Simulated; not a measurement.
**In2Se3: convergence and cost**

Aim, for In2Se3: make a base run at the listed cell, then sweep the mixing step.

Method: DFT PBEsol, scalar-relativistic, plane waves, PAW.

1 further run of the same task is left out (it didn't finish). Runs told in other sessions of the task aren't counted.

## (1) The structure to begin with

It takes space group P-1 (No. 2, triclinic). Conventional cell: a = 3.975 Å, b = 3.976 Å, c = 9.864 Å, α = 89.81°, β = 89.90°, γ = 60.03°. In (site symmetry 1) is surrounded by 6 Se at 2.65 to 2.96 Å. Around Se (site symmetry -1) lie 6 In at 2.96 Å. Around Se (site symmetry 1) lie 3 In at 2.65 Å.

Cell or atoms stand a little off a more symmetric structure (P-3m1 at a tolerance of 0.3 Å), so results at this geometry aren't those of that ideal crystal.

Structure file:

```cif
data_structure
_symmetry_space_group_name_H-M 'P-1'
_symmetry_Int_Tables_number 2
_cell_length_a 3.9754
_cell_length_b 3.9757
_cell_length_c 9.8641
_cell_angle_alpha 89.810
_cell_angle_beta 89.905
_cell_angle_gamma 60.029
_cell_volume 135.05
loop_
_atom_site_label
_atom_site_type_symbol
_atom_site_symmetry_multiplicity
_atom_site_Wyckoff_symbol
_atom_site_fract_x
_atom_site_fract_y
_atom_site_fract_z
_atom_site_occupancy
In1 In 2 i 0.33315 0.33417 0.81037 1
Se1 Se 1 a 0.00000 0.00000 0.00000 1
Se2 Se 2 i 0.33344 0.33118 0.32365 1
```

Source of the structure: the Materials Project (structure only). It is taken as it stands there.

## (2) Quick check of gap, pressure and forces

Contents of input.yaml:

```yaml
crystal:
  lattice:
    - [3.9754087609, 0.0, 0.0]
    - [1.986098734, 3.4440312671, 0.0]
    - [0.0164400351, 0.028333768, 9.864078364]
  atoms:
    - { symbol: In, position: [0.33315194, 0.33416877, 0.8103707] }
    - { symbol: In, position: [0.66684806, 0.66583123, 0.1896293] }
    - { symbol: Se, position: [0.0, 0.0, 0.0] }
    - { symbol: Se, position: [0.3334388, 0.33118431, 0.32365472] }
    - { symbol: Se, position: [0.6665612, 0.66881569, 0.67634528] }
basis:
  ecutwfc: 420
kpoints:
  mp_grid: { grid: [6, 6, 2] }
hamiltonian:
  xc: pbesol
scf:
  occupations: { method: gaussian, width: 0.1 }
output:
  forces: true
  stress: true
  eigenvalues: true
```

Launch:

```console
$ dft run input.yaml --threads 1 --pin off --max-ram 2560MiB --backend cpu --events-out ev --progress --plain --runs-dir out
```

The program printed (excerpt; [...] marks lines left out):

```text
[...]
SCF converged after 6 iterations
Free energy (F): -27325.775317 eV
[...]
E sigma→0 (E₀):  -27325.773413 eV
Entropy (-TS):   -0.003806 eV (-0.761 meV/atom)
Fermi energy:    7.088278 eV
[...]
--- Forces (eV/Å), atoms counted from 1 ---
  atom   1  In     0.00262350     0.00325114     0.13521856
  atom   2  In    -0.00262350    -0.00325114    -0.13521856
  atom   3  Se     0.00000000     0.00000000     0.00000000
  atom   4  Se     0.00138783     0.00179524     0.01105027
  atom   5  Se    -0.00138783    -0.00179524    -0.01105027
[...]
--- Stress (GPa, compression-positive) ---
       -1.020002       0.006058      -0.002967
        0.006058      -1.022550      -0.004693
       -0.002967      -0.004693      -0.880279
  P = ⅓ Tr σ = -0.9743 GPa (-9.743 kbar)
--- Band table (eV; the first three rows and the last of 40) ---
[...]
```

Run time: 3.9 s. Hardware: 1 thread of AMD EPYC 9R45 (Zen 5), shared host; peak memory 0.55 GiB.

The probe gives pressure -1.0 GPa, largest force 0.14 eV/Å, gap on this mesh 0.15 eV. The gap decides the next run's mesh: 10×10×4 points and a smearing of 0.01 eV.

## (3) The base run, for reference

Edit input.yaml of step 2 so:

```diff
@@ -14,3 +14,3 @@
 kpoints:
-  mp_grid: { grid: [6, 6, 2] }
+  mp_grid: { grid: [10, 10, 4] }
 hamiltonian:
@@ -18,3 +18,3 @@
 scf:
-  occupations: { method: gaussian, width: 0.1 }
+  occupations: { method: gaussian, width: 0.01 }
 output:
@@ -23 +23,6 @@
   eigenvalues: true
+  populations: true
+  write_density: true
+  write_potential: true
+  elf: true
+  volumetric_format: npy
```

Launch:

```console
$ dft run input.yaml --threads 1 --pin off --max-ram 2560MiB --backend cpu --events-out ev --progress --plain --runs-dir out
```

The program printed (excerpt; [...] marks lines left out):

```text
Warning: RAYON_NUM_THREADS=1 ignored (pool sized by the plan → 1); use --threads N
[...]
Pseudopotentials: kind: paw
Pseudopotential: In, paw, valence charge 13, recommended cutoff 420 eV (normal), In.paw
Pseudopotential: Se, paw, valence charge 16, recommended cutoff 420 eV (normal), Se.paw
Functional definition: PBEsol
[...]
Crystal: 5 atoms, lattice volume = 135.053 Å³
Basis set: ecut = 420 eV, 2667 PW (Γ), exchange–correlation on 54×54×144 points (8 copies of the dense FFT grid, shifted against one another)
Bands: 45, of which v1, the nominal top of the filled ones, is band 37 counted from 1 (36 counted from 0)
Symmetry: 2 space group operations
Space group: P-1 (ITA 2), of the structure as read, at distance tolerance 5.1e-5 Å
k-points: 204 of 400
[...]
SCF iter   1: F=—  HF=-27325.804024 eV  |F-HF|=—  |Δ(HF+E_count)|=         —  Δρ=3.59e-3  dr2=2.23e-2  ethr=1.77e-3  ⟨swp⟩=6.4  Hψ=35986  notcnv=0
[...]
SCF converged after 7 iterations
Free energy (F): -27325.794217 eV
[...]
E sigma→0 (E₀):  -27325.794217 eV
Fermi energy:    7.053105 eV
[...]
--- Forces (eV/Å), atoms counted from 1 ---
  atom   1  In     0.00262461     0.00328920     0.11882545
  atom   2  In    -0.00262461    -0.00328920    -0.11882545
  atom   3  Se     0.00000000     0.00000000     0.00000000
  atom   4  Se     0.00116704     0.00145677     0.00097469
  atom   5  Se    -0.00116704    -0.00145677    -0.00097469
[...]
--- Stress (GPa, compression-positive) ---
       -1.105432       0.005826      -0.003826
        0.005826      -1.105723      -0.006079
       -0.003826      -0.006079      -0.818416
  P = ⅓ Tr σ = -1.0099 GPa (-10.099 kbar)
--- Band table (eV; the first three rows and the last of 204) ---
[...]
--- Löwdin populations: 5 sites ---
  site symbol       q [e]
     0     In     12.6288
     1     In     12.6288
     2     Se     16.2484
     3     Se     16.1795
     4     Se     16.1795
  spilling = 0.001825 (of n_electrons = 74.000000)
```

It took 27 s on 1 thread of AMD EPYC 9R45 (Zen 5), shared host; peak memory 1 GiB.

Site by site:

```tsv
atom	Löwdin electrons
In1	12.63
In2	12.63
Se3	16.25
Se4	16.18
Se5	16.18
```

Density in a lattice plane of the grid's cell (edges 3.98 and 9.86 Å, at 0.331 of the third edge), which holds In and Se.

Ten even steps from ' ' (0.01 e/Å³) to '@' (21.98 e/Å³):
```
                    
                    
    ..::::          
    ..++==..        
      ....          
                    
                    
                    
                    
                    
                    
                    
    ..@@++          
    ..@@**          
                    
                    
                    
                    
                    
                    
```
Columns run along the first of these edges and rows up along the second, over one cell in 10 and 20 even steps from the bottom left corner. Atoms in the plane (fractional): In at (0.33, 0.81), Se at (0.33, 0.32).

ELF in the same plane.

Ten even steps from '0' (0.00) to '9' (0.86):
```
6311124677
3222222343
1220022111
2210022222
4221222566
6322224777
6311124777
5200003677
1000000243
0013310000
1699984000
5999998300
6984598501
6872388512
4888887322
2467763222
1122211122
2100001333
5200013677
6310015788
```
Columns run along the first of these edges and rows up along the second, over one cell in 10 and 20 even steps from the bottom left corner. Atoms in the plane (fractional): In at (0.33, 0.81), Se at (0.33, 0.32).

Both are smooth fields of the valence electrons: close to the nuclei they are not physical.

The highest ELF values outside the cores: 0.87 beside Se, off the lines to its neighbours, 1.0 Å from Se; 0.81 in the shell around Se, 0.8 Å from Se.

Result: -5465.1588 eV/atom at zero smearing, pressure -1.01 GPa, largest force 0.119 eV/Å and a gap of 0.19 eV on the mesh.

## (4) Mixing step: 0.02

Edit input.yaml of step 3 so:

```diff
@@ -19,2 +19,6 @@
   occupations: { method: gaussian, width: 0.01 }
+  mixing: { beta: 0.02 }
+  max_iter: 120
+  lower_state_search: "off"
+  initial_density: { chi_scale: 0, normalization: atom }
 output:
@@ -23,6 +27 @@
   eigenvalues: true
-  populations: true
-  write_density: true
-  write_potential: true
-  elf: true
-  volumetric_format: npy
```

Launch:

```console
$ dft run input.yaml --threads 1 --pin off --max-ram 2560MiB --backend cpu --events-out ev --progress --plain --runs-dir out
```

The program printed (excerpt; [...] marks lines left out):

```text
Warning: RAYON_NUM_THREADS=1 ignored (pool sized by the plan → 1); use --threads N
[...]
[... 4 set-up lines as earlier in the session ...]
[...]
Crystal: 5 atoms, lattice volume = 135.053 Å³
Basis set: ecut = 420 eV, 2667 PW (Γ), exchange–correlation on 54×54×144 points (8 copies of the dense FFT grid, shifted against one another)
Bands: 45, of which v1, the nominal top of the filled ones, is band 37 counted from 1 (36 counted from 0)
[... 2 set-up lines as earlier in the session ...]
k-points: 204 of 400
[...]
SCF iter   1: F=—  HF=-27326.502614 eV  |F-HF|=—  |Δ(HF+E_count)|=         —  Δρ=3.08e-2  dr2=2.28e0  ethr=3.10e-3  ⟨swp⟩=6.2  Hψ=33253  notcnv=0
[...]
SCF iter  10: F=-27325.794217 eV  HF=-27325.794217 eV  |F-HF|=1.94e-7  |Δ(HF+E_count)|=   1.40e-6  Δρ=6.04e-6  dr2=6.00e-8  ethr=1.35e-10  ⟨swp⟩=9.4  Hψ=39645  notcnv=0
[...]
SCF converged after 10 iterations
Free energy (F): -27325.794217 eV
[...]
E sigma→0 (E₀):  -27325.794217 eV
Fermi energy:    7.052991 eV
[...]
--- Forces (eV/Å), atoms counted from 1 ---
  atom   1  In     0.00262490     0.00328930     0.11893307
  atom   2  In    -0.00262490    -0.00328930    -0.11893307
  atom   3  Se     0.00000000     0.00000000     0.00000000
  atom   4  Se     0.00116686     0.00145690     0.00099855
  atom   5  Se    -0.00116686    -0.00145690    -0.00099855
[...]
--- Stress (GPa, compression-positive) ---
       -1.105424       0.005826      -0.003826
        0.005826      -1.105717      -0.006079
       -0.003826      -0.006079      -0.818219
  P = ⅓ Tr σ = -1.0098 GPa (-10.098 kbar)
--- Band table (eV; the first three rows and the last of 204) ---
[...]
```

Run time: 25 s. Hardware: 1 thread of AMD EPYC 9R45 (Zen 5), shared host; peak memory 1 GiB.

This run gives -5465.1588 eV/atom at zero smearing, pressure -1.01 GPa, largest force 0.119 eV/Å and a gap of 0.19 eV on the mesh.

## (5) Mixing step set to 0.05

Edit input.yaml of step 4 so:

```diff
@@ -19,3 +19,3 @@
   occupations: { method: gaussian, width: 0.01 }
-  mixing: { beta: 0.02 }
+  mixing: { beta: 0.05 }
   max_iter: 120
```

Launch:

```console
$ dft run input.yaml --threads 1 --pin off --max-ram 2560MiB --backend cpu --events-out ev --progress --plain --runs-dir out
```

The program printed (excerpt; [...] marks lines left out):

```text
Warning: RAYON_NUM_THREADS=1 ignored (pool sized by the plan → 1); use --threads N
[...]
[... 4 set-up lines as earlier in the session ...]
[...]
Crystal: 5 atoms, lattice volume = 135.053 Å³
Basis set: ecut = 420 eV, 2667 PW (Γ), exchange–correlation on 54×54×144 points (8 copies of the dense FFT grid, shifted against one another)
Bands: 45, of which v1, the nominal top of the filled ones, is band 37 counted from 1 (36 counted from 0)
[... 2 set-up lines as earlier in the session ...]
k-points: 204 of 400
[...]
SCF iter   1: F=—  HF=-27326.502614 eV  |F-HF|=—  |Δ(HF+E_count)|=         —  Δρ=3.08e-2  dr2=2.28e0  ethr=3.10e-3  ⟨swp⟩=6.2  Hψ=33253  notcnv=0
[...]
SCF iter  10: F=-27325.794217 eV  HF=-27325.794217 eV  |F-HF|=1.36e-7  |Δ(HF+E_count)|=   9.56e-7  Δρ=5.12e-6  dr2=4.43e-8  ethr=1.35e-10  ⟨swp⟩=9.4  Hψ=39136  notcnv=0
[...]
SCF converged after 10 iterations
Free energy (F): -27325.794217 eV
[...]
E sigma→0 (E₀):  -27325.794217 eV
Fermi energy:    7.053000 eV
[...]
--- Forces (eV/Å), atoms counted from 1 ---
  atom   1  In     0.00262487     0.00328922     0.11893130
  atom   2  In    -0.00262487    -0.00328922    -0.11893130
  atom   3  Se     0.00000000     0.00000000     0.00000000
  atom   4  Se     0.00116687     0.00145686     0.00100667
  atom   5  Se    -0.00116687    -0.00145686    -0.00100667
[...]
--- Stress (GPa, compression-positive) ---
       -1.105438       0.005826      -0.003826
        0.005826      -1.105730      -0.006079
       -0.003826      -0.006079      -0.818248
  P = ⅓ Tr σ = -1.0098 GPa (-10.098 kbar)
--- Band table (eV; the first three rows and the last of 204) ---
[...]
```

Wall time 25 s (1 thread of AMD EPYC 9R45 (Zen 5), shared host); peak memory 1 GiB.

Read-out: -5465.1588 eV/atom at zero smearing, pressure -1.01 GPa, largest force 0.119 eV/Å and a gap of 0.19 eV on the mesh.

## (6) Mixing step: 0.2

Edit input.yaml of step 5 so:

```diff
@@ -19,3 +19,3 @@
   occupations: { method: gaussian, width: 0.01 }
-  mixing: { beta: 0.05 }
+  mixing: { beta: 0.2 }
   max_iter: 120
```

Launch:

```console
$ dft run input.yaml --threads 1 --pin off --max-ram 2560MiB --backend cpu --events-out ev --progress --plain --runs-dir out
```

The program printed (excerpt; [...] marks lines left out):

```text
Warning: RAYON_NUM_THREADS=1 ignored (pool sized by the plan → 1); use --threads N
[...]
[... 4 set-up lines as earlier in the session ...]
[...]
Crystal: 5 atoms, lattice volume = 135.053 Å³
Basis set: ecut = 420 eV, 2667 PW (Γ), exchange–correlation on 54×54×144 points (8 copies of the dense FFT grid, shifted against one another)
Bands: 45, of which v1, the nominal top of the filled ones, is band 37 counted from 1 (36 counted from 0)
[... 2 set-up lines as earlier in the session ...]
k-points: 204 of 400
[...]
SCF iter   1: F=—  HF=-27326.502614 eV  |F-HF|=—  |Δ(HF+E_count)|=         —  Δρ=3.08e-2  dr2=2.28e0  ethr=3.10e-3  ⟨swp⟩=6.2  Hψ=33253  notcnv=0
[...]
SCF iter  10: F=-27325.794218 eV  HF=-27325.794217 eV  |F-HF|=2.65e-8  |Δ(HF+E_count)|=   4.91e-7  Δρ=2.89e-6  dr2=2.90e-8  ethr=1.35e-10  ⟨swp⟩=8.5  Hψ=34130  notcnv=0
[...]
SCF converged after 10 iterations
Free energy (F): -27325.794218 eV
[...]
E sigma→0 (E₀):  -27325.794218 eV
Fermi energy:    7.053024 eV
[...]
--- Forces (eV/Å), atoms counted from 1 ---
  atom   1  In     0.00262485     0.00328921     0.11887172
  atom   2  In    -0.00262485    -0.00328921    -0.11887172
  atom   3  Se     0.00000000     0.00000000     0.00000000
  atom   4  Se     0.00116686     0.00145679     0.00097792
  atom   5  Se    -0.00116686    -0.00145679    -0.00097792
[...]
--- Stress (GPa, compression-positive) ---
       -1.105397       0.005826      -0.003826
        0.005826      -1.105688      -0.006079
       -0.003826      -0.006079      -0.818170
  P = ⅓ Tr σ = -1.0098 GPa (-10.098 kbar)
--- Band table (eV; the first three rows and the last of 204) ---
[...]
```

Wall time 24 s (1 thread of AMD EPYC 9R45 (Zen 5), shared host); peak memory 1 GiB.

Result: -5465.1588 eV/atom at zero smearing, pressure -1.01 GPa, largest force 0.119 eV/Å and a gap of 0.19 eV on the mesh.

## (7) Mixing step: 0.6

Edit input.yaml of step 6 so:

```diff
@@ -19,3 +19,3 @@
   occupations: { method: gaussian, width: 0.01 }
-  mixing: { beta: 0.2 }
+  mixing: { beta: 0.6 }
   max_iter: 120
```

Launch:

```console
$ dft run input.yaml --threads 1 --pin off --max-ram 2560MiB --backend cpu --events-out ev --progress --plain --runs-dir out
```

The program printed (excerpt; [...] marks lines left out):

```text
Warning: RAYON_NUM_THREADS=1 ignored (pool sized by the plan → 1); use --threads N
[...]
[... 4 set-up lines as earlier in the session ...]
[...]
Crystal: 5 atoms, lattice volume = 135.053 Å³
Basis set: ecut = 420 eV, 2667 PW (Γ), exchange–correlation on 54×54×144 points (8 copies of the dense FFT grid, shifted against one another)
Bands: 45, of which v1, the nominal top of the filled ones, is band 37 counted from 1 (36 counted from 0)
[... 2 set-up lines as earlier in the session ...]
k-points: 204 of 400
[...]
SCF iter   1: F=—  HF=-27326.502614 eV  |F-HF|=—  |Δ(HF+E_count)|=         —  Δρ=3.08e-2  dr2=2.28e0  ethr=3.10e-3  ⟨swp⟩=6.2  Hψ=33253  notcnv=0
[...]
SCF iter  10: F=-27325.794218 eV  HF=-27325.794217 eV  |F-HF|=5.10e-8  |Δ(HF+E_count)|=   4.57e-7  Δρ=3.20e-6  dr2=1.93e-8  ethr=1.35e-10  ⟨swp⟩=9.1  Hψ=40182  notcnv=0
[...]
SCF converged after 10 iterations
Free energy (F): -27325.794218 eV
[...]
E sigma→0 (E₀):  -27325.794218 eV
Fermi energy:    7.053015 eV
[...]
--- Forces (eV/Å), atoms counted from 1 ---
  atom   1  In     0.00262484     0.00328920     0.11890123
  atom   2  In    -0.00262484    -0.00328920    -0.11890123
  atom   3  Se     0.00000000     0.00000000     0.00000000
  atom   4  Se     0.00116687     0.00145683     0.00100142
  atom   5  Se    -0.00116687    -0.00145683    -0.00100142
[...]
--- Stress (GPa, compression-positive) ---
       -1.105406       0.005826      -0.003826
        0.005826      -1.105697      -0.006079
       -0.003826      -0.006079      -0.818211
  P = ⅓ Tr σ = -1.0098 GPa (-10.098 kbar)
--- Band table (eV; the first three rows and the last of 204) ---
[...]
```

Run time: 25 s. Hardware: 1 thread of AMD EPYC 9R45 (Zen 5), shared host; peak memory 1 GiB.

Read-out: -5465.1588 eV/atom at zero smearing, pressure -1.01 GPa, largest force 0.119 eV/Å and a gap of 0.19 eV on the mesh.

## (8) Mixing step: 0.8

Edit input.yaml of step 7 so:

```diff
@@ -19,3 +19,3 @@
   occupations: { method: gaussian, width: 0.01 }
-  mixing: { beta: 0.6 }
+  mixing: { beta: 0.8 }
   max_iter: 120
```

Launch:

```console
$ dft run input.yaml --threads 1 --pin off --max-ram 2560MiB --backend cpu --events-out ev --progress --plain --runs-dir out
```

The program printed (excerpt; [...] marks lines left out):

```text
Warning: RAYON_NUM_THREADS=1 ignored (pool sized by the plan → 1); use --threads N
[...]
[... 4 set-up lines as earlier in the session ...]
[...]
Crystal: 5 atoms, lattice volume = 135.053 Å³
Basis set: ecut = 420 eV, 2667 PW (Γ), exchange–correlation on 54×54×144 points (8 copies of the dense FFT grid, shifted against one another)
Bands: 45, of which v1, the nominal top of the filled ones, is band 37 counted from 1 (36 counted from 0)
[... 2 set-up lines as earlier in the session ...]
k-points: 204 of 400
[...]
SCF iter   1: F=—  HF=-27326.502614 eV  |F-HF|=—  |Δ(HF+E_count)|=         —  Δρ=3.08e-2  dr2=2.28e0  ethr=3.10e-3  ⟨swp⟩=6.2  Hψ=33253  notcnv=0
[...]
SCF iter  10: F=-27325.794218 eV  HF=-27325.794217 eV  |F-HF|=3.27e-8  |Δ(HF+E_count)|=   4.92e-7  Δρ=2.14e-6  dr2=1.00e-8  ethr=1.35e-10  ⟨swp⟩=8.4  Hψ=35286  notcnv=0
[...]
SCF converged after 10 iterations
Free energy (F): -27325.794218 eV
[...]
E sigma→0 (E₀):  -27325.794218 eV
Fermi energy:    7.053018 eV
[...]
--- Forces (eV/Å), atoms counted from 1 ---
  atom   1  In     0.00262487     0.00328924     0.11890675
  atom   2  In    -0.00262487    -0.00328924    -0.11890675
  atom   3  Se     0.00000000     0.00000000     0.00000000
  atom   4  Se     0.00116687     0.00145682     0.00100564
  atom   5  Se    -0.00116687    -0.00145682    -0.00100564
[...]
--- Stress (GPa, compression-positive) ---
       -1.105418       0.005826      -0.003826
        0.005826      -1.105709      -0.006079
       -0.003826      -0.006079      -0.818234
  P = ⅓ Tr σ = -1.0098 GPa (-10.098 kbar)
--- Band table (eV; the first three rows and the last of 204) ---
[...]
```

Run time: 25 s. Hardware: 1 thread of AMD EPYC 9R45 (Zen 5), shared host; peak memory 1 GiB.

This run gives -5465.1588 eV/atom at zero smearing, pressure -1.01 GPa, largest force 0.119 eV/Å and a gap of 0.19 eV on the mesh.

## (9) What the mixing step changes

Each run starts from the atoms' densities, without the program's better default start.

```tsv
mixing step	converged	SCF cycles	energy above the lowest (meV/atom)	CPU time
0.02	yes	10	0.00	25 s
0.05	yes	10	0.00	25 s
0.2	yes	10	0.00	24 s
0.6	yes	10	0.00	25 s
0.8	yes	10	0.00	25 s
```

Times: CPU seconds on a shared machine, a rough guide.

Residual dr2 (eV) at cycles 1, 3, 5 and 9:

```tsv
mixing step	1	3	5	9
0.02	2.3e+00	7.3e-02	1.3e-03	5.6e-07
0.05	2.3e+00	6.5e-02	1.0e-03	4.0e-07
0.2	2.3e+00	4.9e-02	4.0e-04	1.3e-07
0.6	2.3e+00	5.4e-02	4.7e-04	1.3e-07
0.8	2.3e+00	9.3e-02	9.0e-04	1.2e-07
```

## (10) What came out

```
                  quantity                                                                value
                  base run  pressure -1.0 GPa, largest force 0.12 eV/Å, gap on the mesh 0.19 eV
fewest cycles, mixing step                                 10 with 0.02, 0.05, 0.2, 0.6 and 0.8
```

**Reading.** The mixing step leaves the count of cycles at 10. The converged energies agree, as they must where the state is the same. The default mixer learns its step from the history of residuals, so the typed step mostly sets the first cycles.

Spin-orbit coupling is left out, though the cell holds In; it can move the gap.
